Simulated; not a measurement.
The cell is CH4 (I-43m) from a database of computed structures; cell and atoms were relaxed with r2SCAN+rVV10. Space group I-43m (No. 217), cubic; conventional cell a = 4.505 Å, 9.15 Å³ an atom. H has 1 C at 1.09 Å; C has 4 H at 1.09 Å.

```
CELL_PARAMETERS angstrom
-2.25269 2.25269 2.25269
2.25269 -2.25269 2.25269
2.25269 2.25269 -2.25269
ATOMIC_POSITIONS crystal
H 0.00000 0.00000 0.72093
H 0.72093 0.00000 0.00000
H 0.00000 0.72093 0.00000
H 0.27907 0.27907 0.27907
C 0.00000 0.00000 0.00000
```

The questions ask for values computed with an electronic-structure code on this geometry. Calculated for a static, non-magnetic cell.

**Question.** Is there a gap with PBE, and of what kind?

**Answer.** The PBE gap is direct at Γ: 7.95 eV.

**Question.** What does LDA give for the gap (8×8×8 mesh)?

**Answer.** LDA gives a direct gap of 7.44 eV at Γ. The gap differs by -0.50 eV from PBE's.

**Question.** What does r2SCAN give for the gap (8×8×8 mesh)?

**Answer.** With r2SCAN the gap is 8.50 eV and direct, at Γ. The gap differs by +0.56 eV from PBE's.

**Question.** What does DDH-PBE0 give for the gap (4×4×4 mesh)?

**Answer.** DDH-PBE0 gives a direct gap of 12.78 eV at Γ. The share of exact exchange is 0.526. The gap differs by +4.84 eV from PBE's.

**Question.** Estimate the gap with PBE0 on 4×4×4.

**Answer.** With PBE0 the gap is 10.23 eV and direct, at Γ. The gap differs by +2.29 eV from PBE's.

**Question.** Order these levels by the gap that they give, smallest first.
A. r2SCAN0
B. LDA
C. PBE
D. HSE06
E. PBE0
F. DDH-PBE0
G. r2SCAN

**Answer.** B (7.44 eV), C (7.95 eV), G (8.50 eV), D (9.46 eV), E (10.23 eV), A (10.51 eV), F (12.78 eV).

**Question.** What do these levels agree on?

**Answer.** r2SCAN covers 37 % of the step from PBE to HSE06. Among these functionals the gap stays direct.

The meshes of the hybrids are coarse, so their gaps aren't converged to the digits shown.

Timing: 10 timed runs behind this (inputs of 5 atoms) took 0.51 to 7.3 s of wall time each (median 3.2 s), on 4 threads of Arm Neoverse V2. Among them: LDA single point, 0.51 s; PBE band structure, 0.71 s; r2SCAN single point, 1 s; HSE06 single point, 3.6 s; r2SCAN0 single point, 4.7 s; r2SCAN+rVV10 relaxation, 7.3 s. Launch command: `dft run input.yaml --threads 4 --pin off --max-ram 5529MiB --backend cpu --events-out ev --progress --plain --runs-dir out`. Each time covers all that its run computed. The hosts were shared, so the times are rough. The program was a development build.
